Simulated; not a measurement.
**PbF2 with a Pb vacancy: gradients before and after relaxing the atoms**

Start: a supercell of PbF2 (space group Pnma) built from an entry of the Crystallography Open Database (COD), with all atoms left at the host's positions.

```cif
data_Pb7F16
_symmetry_space_group_name_H-M 'Cm'
_symmetry_Int_Tables_number 8
_cell_length_a 12.8538
_cell_length_b 7.7820
_cell_length_c 9.9805
_cell_angle_alpha 90.000
_cell_angle_beta 130.087
_cell_angle_gamma 90.000
loop_
_atom_site_label
_atom_site_type_symbol
_atom_site_symmetry_multiplicity
_atom_site_Wyckoff_symbol
_atom_site_fract_x
_atom_site_fract_y
_atom_site_fract_z
Pb1 Pb 2 a 0.4455 0.0000 0.8970
Pb2 Pb 4 b 0.3045 0.2500 0.1030
Pb4 Pb 4 b 0.7015 0.7500 0.3970
Pb6 Pb 2 a 0.0485 0.0000 0.6030
Pb7 Pb 2 a 0.0485 0.5000 0.6030
F8 F 2 a 0.2615 0.0000 0.9150
F9 F 2 a 0.2615 0.5000 0.9150
F10 F 4 b 0.4885 0.7500 0.0850
F12 F 4 b 0.9035 0.7500 0.4150
F14 F 2 a 0.8465 0.0000 0.5850
F15 F 2 a 0.8465 0.5000 0.5850
F16 F 2 a 0.6925 0.0000 0.1860
F17 F 2 a 0.1925 0.0000 0.1860
F18 F 4 b 0.5575 0.2500 0.8140
F20 F 4 b 0.2435 0.2500 0.6860
F22 F 2 a 0.0065 0.0000 0.3140
F23 F 2 a 0.5065 0.0000 0.3140
```

One atom of each set is listed; the run and its k-mesh use a cell of 23 atoms with edges of 8.57, 9.98, 7.51 Å.

Computed with an electronic-structure code: DFT, PBE, plane waves and PAW, scalar-relativistic, 420 eV cutoff, Γ-centred 3×3×3 k-points, Fermi–Dirac smearing 0.01 eV, cell charge -2.

The largest force at the start is 1.3 eV/Å. Relaxing the ions at fixed cell moves them by 0.427 Å at most (atom 20, F) and 0.234 Å rms. End positions:

Pb1 (0.4472, 0.0000, 0.8925)
Pb2 (0.3007, 0.2491, 0.1040)
Pb4 (0.6902, 0.7461, 0.3899)
Pb6 (0.0430, 0.0000, 0.6141)
Pb7 (0.0756, 0.5000, 0.6320)
F8 (0.2648, 0.0000, 0.9272)
F9 (0.2810, 0.5000, 0.9394)
F10 (0.4806, 0.7725, 0.0751)
F12 (0.9091, 0.7539, 0.4337)
F14 (0.8246, 0.0000, 0.5610)
F15 (0.8401, 0.5000, 0.5657)
F16 (0.6915, 0.0000, 0.1553)
F17 (0.2140, 0.0000, 0.1733)
F18 (0.5691, 0.2220, 0.8273)
F20 (0.2033, 0.2310, 0.6463)
F22 (0.0289, 0.0000, 0.3429)
F23 (0.5378, 0.0000, 0.3471)

```csv
site,moved (Å),first shell before,first shell after,V_zz before (10²¹ V/m²),η before
Pb1,0.062,9 F at 2.48–2.84 Å,9 F at 2.37–3.03 Å,-7.53,0.73
Pb2,0.056,9 F at 2.48–2.84 Å,9 F at 2.44–3.07 Å,7.93,0.97
Pb4,0.117,9 F at 2.48–2.84 Å,7 F at 2.45–2.63 Å,-12.73,0.03
Pb6,0.165,9 F at 2.48–2.84 Å,9 F at 2.43–2.90 Å,6.35,0.59
Pb7,0.274,9 F at 2.48–2.84 Å,9 F at 2.44–2.65 Å,-10.47,0.14
F9,0.208,3 Pb at 2.49–2.51 Å,3 Pb at 2.44–2.46 Å,-4.73,0.60
F10,0.194,3 Pb at 2.48–2.51 Å,3 Pb at 2.37–2.51 Å,-4.50,0.23
F12,0.153,4 Pb at 2.48–2.51 Å,4 Pb at 2.43–2.64 Å,1.30,0.45
F14,0.224,3 Pb at 2.48–2.51 Å,3 Pb at 2.45–2.50 Å,-3.03,0.77
F15,0.153,4 Pb at 2.48–2.51 Å,4 Pb at 2.47–2.65 Å,1.36,0.34
F16,0.299,5 Pb at 2.57–2.84 Å,5 Pb at 2.48–3.07 Å,1.49,0.82
F17,0.371,4 Pb at 2.81–2.84 Å,4 Pb at 2.54–3.05 Å,-5.42,0.24
F18,0.249,4 Pb at 2.57–2.84 Å,4 Pb at 2.44–2.90 Å,-3.15,0.70
F20,0.427,4 Pb at 2.57–2.84 Å,4 Pb at 2.46–3.03 Å,2.24,0.71
F22,0.243,5 Pb at 2.57–2.84 Å,5 Pb at 2.59–3.02 Å,-1.95,0.68
F23,0.316,5 Pb at 2.57–2.84 Å,5 Pb at 2.56–3.07 Å,-1.50,0.94
```

Q: What are V_zz and η after the relaxation?

A: 

```
site  V_zz after  η after  change of V_zz
 Pb1      -11.50     0.75           -3.97
 Pb2       -7.45     0.34               –
 Pb4       -5.31     0.58           +7.42
 Pb6        8.48     0.31               –
 Pb7       -9.78     0.58           +0.69
  F9       -4.71     0.37           +0.02
 F10       -4.43     0.91           +0.07
 F12        1.47     0.72           +0.17
 F14       -3.33     0.28           -0.30
 F15       -2.35     0.60               –
 F16       -1.07     0.71           -2.56
 F17       -5.12     0.24           +0.30
 F18       -2.56     0.52           +0.59
 F20       -2.59     0.63               –
 F22       -1.56     0.30               –
 F23        1.33     0.74               –
```

The largest change of V_zz along a kept axis is on Pb4, from -12.73 to -5.31. In per cent, |V_zz| changes by -58 to +53 on Pb, -19 to +14 on F (all sites that start above 0.5, bar those whose gradient vanishes or changes sign or whose main axis turns by over 40°). Where |V_zz| stays above 0.1 and the axes keep their order, η moves most on F10, from 0.23 to 0.91. On Pb7, F17, F18, F14, F12 V_xx and V_yy change places (or their axes turn by over 50°), so the two values of η hide a larger change. V_zz changes sign on F16 (same axis). On Pb2, Pb6, F20, F22, F23, F15, F8 (not all in the table) the largest principal value lies along another axis in the second run, so the two V_zz can't be compared directly. The table leaves out 1 of the 17 sites, with |V_zz| up to 1.71; their tensors move by 1.56 at most along any direction. The statements above cover all sites. The host's own positions weren't relaxed first, so part of the change far from the defect can be the host's relaxation.

The defect repeats with the cell of 23 atoms, so it feels its images: sites between two images don't show the values beside a lone defect, and zeros or small values of η there can come from the images' arrangement. F and Pb carry a gradient in the pure host already, so the values there aren't the defect's effect alone. A uniform background compensates the cell's charge. Spin–orbit coupling is left out, which by the program's warning shifts gradients at and beside heavy atoms such as Pb by some per cent, and by up to a factor of two.
Before: The neighbours have not yet relaxed around the defect (largest force 1.3 eV/Å), so a real crystal will differ.

Run times: of two timed runs behind this (inputs of 23 atoms), the shorter needed 66 s of wall time and the longer 4.4 min, on one thread of Intel Xeon Platinum 8488C (Sapphire Rapids). Launch command: `dft run input.yaml --threads 1 --pin off --max-ram 3072MiB --backend cpu --events-out ev --progress --plain --runs-dir out`. The machines were shared, so the times are rough. The program was a development build.
